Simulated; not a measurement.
All numbers below come from DFT PBE, scalar-relativistic, plane waves, PAW.

Plane waves to 420 eV, a k mesh through Γ of 15×15×15 on the computed 4-atom cell and Gaussian smearing (0.10 eV); no spin polarisation.

Structure with the computed forces (eV/Å) in the last three columns:

```xyz
4
Lattice="1.5934 0.9199 5.0355 -1.5934 0.9199 5.0355 0.0000 -1.8399 5.0355" Properties=species:S:1:pos:R:3:forces:R:3 pbc="T T T" pressure_GPa=0.00
Ti    0.0000    0.0000    7.5533    0.0000    0.0000    0.0000
Nb    0.0000    0.0000    0.0000    0.0000    0.0000    0.0000
C     0.0000    0.0000   11.7160    0.0000    0.0000   -6.3000
C     0.0000    0.0000    3.3906    0.0000    0.0000    6.3000
```

Stress tensor (GPa, compression positive):

```
 1.14  0.00  0.00
 0.00  1.14  0.00
 0.00  0.00 -2.27
```

The PBE single point behind this (4 atoms in its input) needed 32 s on one thread (processor not recorded). The program was a development build.
